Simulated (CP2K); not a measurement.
Runs of CP2K 2026.2 on MnS. The structure is cubic, space group F-43m (No. 216). The conventional cell has a = 4.947 Å, b = 4.947 Å, c = 4.947 Å, α = 90.00°, β = 90.00°, γ = 90.00°. Mn (site symmetry -43m) is surrounded by 4 S at 2.14 Å. S (site symmetry -43m) has 4 Mn at 2.14 Å as nearest neighbours. The cell is a database's computed one.

```csv
task,level,potentials or basis,smearing,EPS_DEFAULT,MIXING METHOD,MIXING ALPHA,NBUFFER,NGRIDS,gap on the mesh (eV),pressure (GPa),moment (μB),V0 of scaled cells (Å³/atom),B0 (GPa)
equation of state,LDA,"GTH_POTENTIALS Mn GTH-PADE-q15, S GTH-PADE-q6; TZVP-MOLOPT-SR-GTH, TZVP-MOLOPT-PBE-GTH basis",fermi-dirac 0.01 eV,1.0E-9,PULAY_MIXING,0.4,6,5,-,-,-,14.43,165
band structure,r2SCAN,"POTENTIAL_UZH Mn GTH-SCAN-q15, S GTH-SCAN-q6; TZVP-MOLOPT-SR-GTH, TZVP-MOLOPT-SCAN-GTH basis",fermi-dirac 0.05 eV,1.0E-9,PULAY_MIXING,0.4,6,5,none,43.2,4.14,-,-
band structure,LDA,"GTH_POTENTIALS Mn GTH-PADE-q15, S GTH-PADE-q6; TZVP-MOLOPT-SR-GTH, TZVP-MOLOPT-PBE-GTH basis",fermi-dirac 0.01 eV,1.0E-9,PULAY_MIXING,0.4,6,4,none,(b),0.29,-,-
band structure,r2SCAN,"POTENTIAL_UZH Mn GTH-SCAN-q15, S GTH-SCAN-q6; TZVP-MOLOPT-SR-GTH, TZVP-MOLOPT-SCAN-GTH basis",fermi-dirac 0.01 eV,1.0E-9,PULAY_MIXING,0.4,6,5,none,43.7,4.16,-,-
band structure,r2SCAN,"POTENTIAL_UZH Mn GTH-SCAN-q15, S GTH-SCAN-q6; TZVP-MOLOPT-SR-GTH, TZVP-MOLOPT-SCAN-GTH basis",fermi-dirac 0.0259 eV,1.0E-9,PULAY_MIXING,0.4,6,4,none,43.5,4.15,-,-
band structure,r2SCAN,"POTENTIAL_UZH Mn GTH-SCAN-q15, S GTH-SCAN-q6; TZVP-MOLOPT-SCAN-GTH basis",fermi-dirac 0.0259 eV,1.0E-10,BROYDEN_MIXING,0.2,10,5,none,45.3,4.20,-,-
equation of state,LDA,"GTH_POTENTIALS Mn GTH-PADE-q15, S GTH-PADE-q6; TZVP-MOLOPT-SR-GTH, TZVP-MOLOPT-PBE-GTH basis",fermi-dirac 0.1 eV,1.0E-10,PULAY_MIXING,0.4,6,5,-,-,-,(a),164
```

Alike in all rows: spin collinear, ferromagnetic start; cell as given; k mesh 9 × 9 × 9.

Question: Fill in the values left out.

Answer: (a) 14.45; (b) -6.9.

Caveats: the basis of atomic orbitals isn't converged, which shifts pressures, moduli and gaps; semilocal functionals often make such compounds metallic where correlation or magnetic order opens a gap, which also shifts bond lengths (some runs); the pressure on the cell as given is tens of GPa (some runs); a cell with one magnetic atom can't hold antiferromagnetic order, which such compounds often take (some runs); the moment fell far below its start of 4 μB, so a state of higher moment may lie lower in energy (some runs).

A k mesh can miss the band edges.

A gap of «none» marks a metal or a gap under the smearing width.

Not every run made on this cell is shown here.

Wall times with 2 atoms in the input: LDA band structure, 4.3 min on one thread; r2SCAN band structure (4 runs), 2.9 to 8.3 min each on 1 to 2 threads; LDA equation of state (2 runs), 5.3 to 7.2 min each on 1 to 2 threads. They ran on various Arm Neoverse and Intel Xeon processors. Launch command of the longest: `OMP_NUM_THREADS=1 cp2k.psmp -i mns_bands.inp -o mns_bands.out`. This isn't a like-for-like benchmark. The hosts were shared with other jobs, which can slow a run.
